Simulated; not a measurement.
Te2W, 12 atoms in the cell. The structure is orthorhombic, space group Pmn2_1 (No. 31). Conventional cell: a = 3.496 Å, b = 6.282 Å, c = 14.070 Å, α = 90.00°, β = 90.00°, γ = 90.00°. W (site symmetry m) is surrounded by 6 Te at 2.71 to 2.82 Å and 2 W at 2.86 Å. Around W (site symmetry m) lie 6 Te at 2.71 to 2.82 Å and 2 W at 2.86 Å. Te (site symmetry m) has 3 W at 2.71 to 2.72 Å as nearest neighbours. Around Te (site symmetry m) lie 3 W at 2.81 Å. Around Te (site symmetry m) lie 3 W at 2.71 Å. Around Te (site symmetry m) lie 3 W at 2.82 Å. 

```yaml
Program: an electronic-structure code
Task: relaxation of cell and atoms
Functional: revPBE
Dispersion: D4
Potentials_or_basis: built-in PAW
Cutoff: "420 eV (not typed: the program's choice for these potentials)"
k_mesh: 8 × 5 × 2
Occupations: fermi-dirac, width 0.05 eV
Spin: no spin polarisation
```

Potentials or basis: built-in PAW.

Command:

```sh
$ dft run input.yaml --threads 4 --pin off --max-ram 11264MiB --backend cpu --events-out ev --progress --plain --runs-dir out
```

Hardware: 4 threads of Intel(R) Xeon(R) Processor @ 2.50GHz (Skylake/Cascade Lake) (shared host).

Q: How long does it take, and how much memory?

A: Run time: 4.6 min on 4 threads of Intel(R) Xeon(R) Processor @ 2.50GHz (Skylake/Cascade Lake) (shared host), peak memory 1.5 GiB. Counts: scf iterations 62, plane waves 5659, k points 30, bands 111, ion steps 8.
